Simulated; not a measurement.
NaHF2 in 6 trial structures

NaHF2 was placed in 6 structures, taken from a database of computed structures, borrowed from other compounds or built from prototypes, and relaxed with PBEsol and then r2SCAN+rVV10, symmetry kept. Energies are static, from a final single point; gaps are the least over its mesh and special points. Computed values for non-magnetic cells; some structures come from databases, others from prototypes and may be hypothetical.

| start | ends in | volume (Å³/atom) | energy, r2SCAN+rVV10 (meV/atom) | gap, r2SCAN+rVV10 (eV) | shaken (PBEsol) |
| --- | --- | --- | --- | --- | --- |
| MgZrN2 type (No. 141) | I4_1/amd | 10.07 | 157 | 6.61 | falls 114 meV |
| CaCeN2 type (No. 123) | P4/mmm | 9.13 | 1047 | 1.39 | falls 975 meV |
| RbScO2 type (No. 194) | P6_3/mmc | 8.23 | 924 | 4.06 | falls 880 meV |
| InAgSe2 type (No. 160) | R3m | 10.52 | 286 | 5.62 | falls 321 meV |
| database cell R-3m (4 atoms) | R-3m | 11.41 | 0 | 7.77 | returns (8 atoms) |
| GaCuS2 type (No. 122) | I-42d | 8.38 | 512 | 6.19 | falls 462 meV |

Energies count from the lowest cell; the last column tells what a randomly displaced small cell does when relaxed without symmetry, which tests only the distortions that fit it.

Of the symmetric cells the lowest is the one started from database cell R-3m (4 atoms), which ends in R-3m (No. 166), 157 meV an atom below the next (MgZrN2 type (No. 141)). With PBEsol some shaken cells land within 15 meV an atom of the lowest symmetric one. Other structures, not tried here, could lie lower.

The cells shaken are PBEsol's, whose volumes can differ from those tabled by ten per cent. The falls are PBEsol's, in meV an atom on the shaken cell's own mesh; a cell that falls isn't a minimum, and its place in the table may change once it distorts.

The cells in order of energy (the first three):
- database cell R-3m (4 atoms): R-3m, 11.41 Å³ an atom. Na has 6 F at 2.27 Å; H has 2 F at 1.13 Å; F has 1 H at 1.13 Å and 3 Na at 2.27 Å.
- MgZrN2 type (No. 141): I4_1/amd, 10.07 Å³ an atom. Around Na lie 6 F at 2.13–2.53 Å; around H lie 2 F at 1.15 Å; around F lie 1 H at 1.15 Å and 3 Na at 2.13–2.53 Å.
- InAgSe2 type (No. 160): R3m, 10.52 Å³ an atom. Na is surrounded by 8 F at 2.20–2.60 Å; H is surrounded by 1 F at 0.94 Å; F is surrounded by 1 H at 0.94 Å and 4 Na at 2.35–2.60 Å; F is surrounded by 4 Na at 2.20–2.46 Å.

The lowest symmetric cell:
```
Na H F
1.0
     1.69772    0.98018    4.56926
    -1.69772    0.98018    4.56926
     0.00000   -1.96035    4.56926
Na H F
1 1 2
Direct
  0.00000 0.00000 0.00000
  0.50000 0.50000 0.50000
  0.58276 0.58276 0.58276
  0.41724 0.41724 0.41724
```

Wall time of the runs with 4 to 8 atoms in the input: r2SCAN+rVV10 single point (6 runs), 6 to 18 s each; r2SCAN+rVV10 relaxation (6 runs), 14 s to 2.6 min each; PBEsol relaxation (12 runs), 7.3 s to 14 min each. They ran on 2 to 4 threads of various AMD EPYC, Arm Neoverse and Intel Xeon processors. Launch command of the longest: `dft run input.yaml --threads 2 --pin off --max-ram 2211MiB --backend cpu --events-out ev --progress --plain --runs-dir out`. The times give a sense of scale, and aren't a controlled comparison. The hosts were shared with other jobs. The program was a development build.
